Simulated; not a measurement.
## CuF₂

The computed numbers are results of r²SCAN, scalar-relativistic (collinear spin) in a plane-wave PAW code at 500 eV, Γ-centred 10×6×6 mesh, 0.05 eV Gaussian smearing; PAW files: the program's generated set soft_2.

```xyz
6
Lattice="3.3342 0.0000 0.0429 0.0000 4.4940 0.0000 -2.7309 0.0000 4.5405" Properties=species:S:1:pos:R:3 pbc="T T T"
Cu    0.0000    0.0000    0.0000
Cu   -1.3655    2.2470    2.2703
F     0.0612    1.3632    1.3283
F     1.9075    3.6103    0.9848
F     0.5421    3.1308    3.2551
F    -1.3043    0.8838    3.5986
```

The chain of runs began from a cell as deposited in COD, expanded in volume.

The geometry is fixed. Moments are started on Cu in several ways. Signs follow the order of those atoms.

The starts:
- ferromagnetic
- no spin polarisation
- antiferromagnetic in the cell, signs +-
- small parallel moments

Which start ends lowest, and how far above it lies the solution without spin polarisation?

Lowest: antiferromagnetic in the cell, signs +-. Without spin polarisation the energy is 136 meV/atom higher.

```csv
start,largest typed moment (μB),ΔE (meV/atom),gap on the mesh (eV),P (GPa),final spin moments (μB)
ferromagnetic,0.86,0.0,0.75,0.0,Cu 0.78; F 0.11
no spin polarisation,0.00,129.2,metal,-1.0,none
"antiferromagnetic in the cell, signs +-",1.00,-6.4,1.19,-0.3,"Cu 0.74, -0.74"
small parallel moments,0.50,0.0,0.75,0.0,Cu 0.78; F 0.11
```

One antiparallel order alone stands against the parallel one, so the ranking is far from complete.

The atoms aren't at rest in: no spin polarisation (forces up to 0.20 eV/Å); antiferromagnetic in the cell, signs +- (forces up to 0.11 eV/Å), so relaxing would lower these rows.

Only orders that fit these small cells were tried, so the real crystal's order may be another.

Kohn–Sham gaps of semilocal functionals lie under measured ones, often by a third or more. Site moments are of spin, integrated over atomic spheres.

The antiparallel arrangement lies 6.4 meV/atom below the parallel one, in line with the antiferromagnetism known for CuF₂. The far larger cost of removing spin polarisation mainly reflects the loss of local exchange splitting, not of magnetic order. Cu²⁺ is d⁹, and its four short and two long Cu–F contacts, a Jahn–Teller elongation, place the hole in the σ-antibonding x²−y²-type orbital. Without spin polarisation this level forms a half-filled band, hence the metal.

In the ferromagnetic state, the Cu and F moments together amount to one unpaired electron per formula unit, with the F share showing covalent delocalisation of the hole. Each F links two Cu atoms through short bonds, giving a natural superexchange path. With antiparallel neighbours, the spin transferred to F largely cancels, and hopping between like-spin hole states is suppressed, which probably narrows the bands and widens the gap from 0.75 to 1.19 eV. The weak ferromagnetism known for CuF₂ arises from spin canting, which collinear moments cannot describe.

Timing: 5 of the runs behind this (inputs of 6 atoms) took 10 s to 1.9 min of wall time each (median 52 s), on 4 threads of Arm Neoverse V2. Of these: r2SCAN single point (3 runs), 10 to 52 s each; r2SCAN fixed-volume relaxation, 66 s. Launch command: `dft run input.yaml --threads 4 --pin off --max-ram 7168MiB --backend cpu --events-out ev --progress --plain --runs-dir out`. Each time covers all that its run computed. The hosts were shared, so the times are rough. The program was a development build.
